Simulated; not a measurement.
Computed with DFT PBE, scalar-relativistic, plane waves, PAW. All cells share a 420 eV cutoff and Γ-centred k meshes spaced at most 0.3 Å⁻¹ (0.19 for metals, 2π included).

Temperature and zero-point effects are left out. Only the structures computed here compete, so a lower one can exist. The k mesh leaves about 4 meV/atom of noise in metals. No run is spin-polarised.

7 distinct structures were compared, and only named types are asked about.

Question: Which is lower for NbP₂, the fluorite or the rutile structure, and by how much?

Answer: The rutile structure, by 79 meV/atom. It takes 20.8 Å³/atom against 18.3.

Question: Which is lower for NbP₂, the cubic Laves (C15) or the rutile structure, and by how much?

Answer: The rutile structure, by 444 meV/atom. It takes 20.8 Å³/atom against 14.8.

Question: Which is lower for NbP₂, the cubic Laves (C15) or the fluorite structure, and by how much?

Answer: The fluorite structure, by 365 meV/atom. It takes 18.3 Å³/atom against 14.8.

Timing: 10 of the runs behind this (PBE cell relaxation) needed 5.4 s to 4 min of wall time each (median 1.7 min), on 1 to 4 threads of various Intel Xeon processors (where recorded). Some hosts were shared, and the program was a development build.
